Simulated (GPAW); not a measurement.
The system is CdSe (Cadmoselite).

```xyz
4
Lattice="4.3000 0.0000 0.0000 -2.1500 3.7239 0.0000 0.0000 0.0000 7.0200" Properties=species:S:1:pos:R:3 pbc="T T T"
Cd    2.1500    1.2413    3.5100
Cd    0.0000    2.4826    0.0000
Se    2.1500    1.2413    6.2127
Se    0.0000    2.4826    2.7027
```

```yaml
Program: GPAW 26.7.0
Task: relaxation of cell and atoms
Functional: PBE
Dispersion: D3
Potentials_or_basis: GPAW PAW data sets (gpaw-data 1.2.1)
Cutoff: 600 eV
Basis: pw
k_mesh: 5 × 5 × 3
Occupations: fermi-dirac, width 0.05 eV
Spin: no spin polarisation
```

At the start: pressure 0.7 GPa; volume 28.10 Å³/atom.

Problem. Where does the relaxation end?

Solution. Over 7 steps the energy falls by 5.5 meV/atom and the volume is 28.46 Å³/atom (+1.3 %); space group P6_3mc (No. 186, to 0.05 Å).

Step by step:
```
step  energy change (eV)  largest force (eV/Å)  pressure (GPa)  volume (Å³)
   1              0.0000                0.2799            0.69       112.41
   2             -0.0059                0.2418            0.59       112.56
   3             -0.0214                0.0143            0.12       113.43
   4             -0.0215                0.0056            0.13       113.41
   5             -0.0216                0.0104            0.11       113.45
   6             -0.0218                0.0213            0.00       113.69
   7             -0.0219                0.0178           -0.06       113.84
```

Final structure:
```cif
data_structure
_symmetry_space_group_name_H-M 'P 1'
_symmetry_Int_Tables_number 1
_cell_length_a 4.3252
_cell_length_b 4.3252
_cell_length_c 7.0268
_cell_angle_alpha 90.000
_cell_angle_beta 90.000
_cell_angle_gamma 120.000
_cell_volume 113.84
loop_
_atom_site_label
_atom_site_type_symbol
_atom_site_fract_x
_atom_site_fract_y
_atom_site_fract_z
_atom_site_occupancy
Cd1 Cd 0.66667 0.33333 0.50395 1
Cd2 Cd 0.33333 0.66667 0.00395 1
Se1 Se 0.66667 0.33333 0.88104 1
Se2 Se 0.33333 0.66667 0.38104 1
```

Caveat: the real-space grid changes only in steps as the cell moves.

The PBE+D3 cell relaxation behind this (4 atoms in its input) took 83 s on one thread of AMD EPYC 7R13 (Zen 3). The host was shared with other jobs, which can slow a run.
